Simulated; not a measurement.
Input file:

```yaml
crystal:
  lattice:
    - [4.1093552944, 0.0, 0.0]
    - [0.0, 4.1093552944, 0.0]
    - [0.0, 0.0, 4.1093552944]
  atoms:
    - { symbol: Sc, position: [0.0, 0.0, 0.0] }
    - { symbol: F, position: [0.5, 0.0, 0.0] }
    - { symbol: F, position: [0.0, 0.5, 0.0] }
    - { symbol: F, position: [0.0, 0.0, 0.5] }
basis:
  ecutwfc: 500
kpoints:
  mp_grid: { grid: [6, 6, 6] }
hamiltonian:
  xc: r2scan
scf:
  occupations: { method: gaussian, width: 0.02 }
output:
  forces: true
  stress: true
  eigenvalues: true
```

Command:
```bash
dft run input.yaml --threads 1 --pin off --max-ram 2560MiB --backend cpu --events-out ev --progress --plain --runs-dir out
```

All numbers below come from DFT r2SCAN, scalar-relativistic, plane waves, PAW.

Abridged output:

```
Pseudopotentials: kind: paw
Pseudopotential: Sc, paw, valence charge 11, recommended cutoff 500 eV (meta_gga)
Pseudopotential: F, paw, valence charge 7, recommended cutoff 500 eV (meta_gga)
Functional definition: r2SCAN
Crystal: 4 atoms, lattice volume = 69.394 Å³
Basis set: ecut = 500 eV, 1791 PW (Γ), exchange–correlation on 120×120×120 points (64 copies of the dense FFT grid, shifted against one another)
Bands: 20, of which v1, the nominal top of the filled ones, is band 16 counted from 1 (15 counted from 0)
Symmetry: 48 space group operations
Space group: Pm-3m (ITA 221), of the structure as read, at distance tolerance 4.1e-5 Å
k-points: 20 of 216
Initial density: superposition of atomic densities (neutral atoms: chi_scale 0, normalization atom), corrected by the library's trained network
Initial wavefunctions: pseudopotential atomic-orbital guess
Functional: x = r2scan, c = r2scan; τ floored in thin density (d = 2e-4 eV/Å³)
SCF iter   1: F=—  HF=-4578.106215 eV  |F-HF|=—  |Δ(HF+E_count)|=         —  Δρ=1.34e-2  dr2=1.29e-1  dr2_τ=1.10e-1  ethr=1.77e-3  ⟨swp⟩=6.2  Hψ=1753  notcnv=0
SCF iter   2: F=—  HF=-4578.138174 eV  |F-HF|=—  |Δ(HF+E_count)|=   3.20e-2  Δρ=5.62e-3  dr2=7.28e-3  dr2_τ=3.24e-3  ethr=4.04e-4  ⟨swp⟩=2.2  Hψ=867  notcnv=0
SCF iter   3: F=—  HF=-4578.137069 eV  |F-HF|=—  |Δ(HF+E_count)|=   1.10e-3  Δρ=2.05e-3  dr2=1.72e-3  dr2_τ=2.56e-4  ethr=2.28e-5  ⟨swp⟩=3.0  Hψ=780  notcnv=0
SCF iter   4: F=—  HF=-4578.136761 eV  |F-HF|=—  |Δ(HF+E_count)|=   3.08e-4  Δρ=3.69e-4  dr2=3.91e-5  dr2_τ=1.21e-5  ethr=5.37e-6  ⟨swp⟩=2.0  Hψ=780  notcnv=0
SCF iter   5: F=—  HF=-4578.136781 eV  |F-HF|=—  |Δ(HF+E_count)|=   2.03e-5  Δρ=4.43e-5  dr2=1.25e-6  dr2_τ=1.75e-7  ethr=1.22e-7  ⟨swp⟩=2.0  Hψ=621  notcnv=0
SCF iter   6: F=—  HF=-4578.136783 eV  |F-HF|=—  |Δ(HF+E_count)|=   1.48e-6  Δρ=1.28e-5  dr2=1.28e-7  dr2_τ=9.51e-9  ethr=3.13e-10  ⟨swp⟩=5.0  Hψ=1785  notcnv=0
SCF iter   7: F=-4578.136783 eV  HF=-4578.136783 eV  |F-HF|=1.91e-8  |Δ(HF+E_count)|=   1.44e-7  Δρ=1.94e-6  dr2=3.89e-9  dr2_τ=1.30e-10  ethr=3.13e-10  ⟨swp⟩=5.0  Hψ=1560  notcnv=0
SCF 1 converged in 7 iterations: F = -4578.136783 eV  dr2 = 3.89e-9
SCF converged after 7 iterations
Free energy (F): -4578.136783 eV
Harris-Foulkes:  -4578.136783 eV  (|F-HF|=1.91e-8)
Internal energy: -4578.136783 eV  (E = F + TS)
E sigma→0 (E₀):  -4578.136783 eV
Fermi energy:    2.001093 eV
--- Per-component energies (eV) ---
  E_band       = -440.383000
  E_kinetic    = 883.288059
  E_local      = -3434.746034  (includes V_loc(G=0)·N_el)
  E_nonlocal   = 293.047371
  E_hartree    = 1300.141899
  E_xc         = -339.024882
  E_vxc        = -492.561619  (∫ρ·V_xc dr)
  E_paw        = -1570.545447  (= ΣΔE_a)
  E_vpaw       = -325.479823  (= ΣTr[D̂ρ^β])
  E_aug_tail   = 0.003151  (compensation charges beyond the density's cutoff)
  E_vtau       = 35.782586  (kinetic-family band-sum trace: ∫τ·v_τ [+ j·A + Jᵃ·Aᵃ] dr)
  E_ewald      = -1709.968233
  E_core_change = -0.332666  (= ΣΔE_core)
  E_smearing   =  0.000000  (= −TS)
--- Forces (eV/Å), atoms counted from 1 ---
  atom   1  Sc     0.00000000     0.00000000     0.00000000
  atom   2  F      0.00000000     0.00000000     0.00000000
  atom   3  F      0.00000000     0.00000000     0.00000000
  atom   4  F      0.00000000     0.00000000     0.00000000
--- Stress (GPa, compression-positive) ---
       -5.045404       0.000000       0.000000
        0.000000      -5.045404       0.000000
        0.000000       0.000000      -5.045404
  P = ⅓ Tr σ = -5.0454 GPa (-50.454 kbar)
--- Band table (eV; the first three rows and the last of 20) ---
  k-point 0: bands = ["-49.4285", "-27.0364", "-27.0364", "-27.0364", "-22.3765", "-22.1388", "-22.1388", "-3.0187", "-3.0187", "-3.0187", "-1.8429", "-1.8429", "-1.8429", "-1.8282", "-1.8282", "-1.8282", "5.3268", "5.3268", "5.3268", "6.7462"]
  k-point 1: bands = ["-49.4277", "-27.1286", "-27.0357", "-27.0357", "-22.3293", "-22.1379", "-22.0110", "-3.2732", "-2.9878", "-2.9878", "-2.0505", "-1.9478", "-1.9478", "-1.8680", "-1.8318", "-1.8318", "5.3346", "5.5123", "5.5123", "6.7519"]
  k-point 2: bands = ["-49.4261", "-27.2986", "-27.0342", "-27.0342", "-22.2995", "-22.1361", "-21.6999", "-3.8658", "-2.9039", "-2.9039", "-2.3208", "-2.1819", "-2.1819", "-1.9175", "-1.8280", "-1.8280", "5.3502", "5.8826", "5.8826", "6.7631"]
  k-point 19: bands = ["-49.4190", "-27.3704", "-27.3704", "-27.3704", "-21.5319", "-21.5319", "-21.5319", "-4.2784", "-4.0964", "-4.0964", "-3.2970", "-3.2970", "-3.2970", "-1.3247", "-1.3247", "-1.3247", "6.6768", "6.6768", "6.6768", "9.3312"]
```

The calculation finished and met its thresholds.

It took 5.4 s on 1 thread of Intel(R) Xeon(R) Platinum 8488C (Sapphire Rapids), on a shared host, peak memory 0.48 GiB.